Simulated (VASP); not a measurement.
The system is KCoF3.

```
K Co F
1.0
     4.07100    0.00000    0.00000
     0.00000    4.07100    0.00000
     0.00000    0.00000    4.07100
K Co F
1 1 3
Cartesian
  0.0000 0.0000 0.0000
  2.0355 2.0355 2.0355
  0.0000 2.0355 2.0355
  2.0355 0.0000 2.0355
  2.0355 2.0355 0.0000
```

Base run:

| Quantity | Value |
| --- | --- |
| Program | VASP 6.6.1 |
| Functional | PBEsol |
| Potentials or basis | VASP PAW PBE potentials, release 64 (K_sv, Co, F) |
| Cutoff | 520 eV |
| k mesh | 5 × 5 × 5 |
| Occupations | gaussian, width 0.05 eV |
| Spin | collinear spin, typed start |
| Starting moments | [0.0, 3.0, 0.0, 0.0, 0.0] μB |
| Hubbard terms | Co d U = 6.0 eV |

Its results: band gap on the k mesh none (metal or under the smearing width); pressure -3.2 GPa.

Q: The run is repeated on the same cell with these changes: spin from collinear spin, typed start to no spin polarisation; further incar settings from ALGO = Fast; EDIFF = 1e-06; NBANDS = 32 to ALGO = Normal; EDIFF = 1e-06; NBANDS = 28. What comes out?

A: Band gap on the k mesh none (metal or under the smearing width); pressure -7.9 GPa.

Caveats: the PAW data sets were made with another functional, which shifts forces and pressure a little; a cell with one magnetic atom can't hold antiferromagnetic order, which such compounds often take (some runs); an odd number of electrons without spin polarisation forces a metal (some runs); a magnetic or distorted state may lie lower (some runs); U without spin polarisation on a metal has little footing (some runs).

Of two timed runs behind this (PBEsol+U single point; inputs of 5 atoms), the shorter took 14 s of wall time and the longer 37 s, on one MPI rank of Intel Xeon 6975P-C (Granite Rapids). Launch command: `mpirun -np 1 vasp_std > vasp.out`. The hosts were shared, so the times are rough.
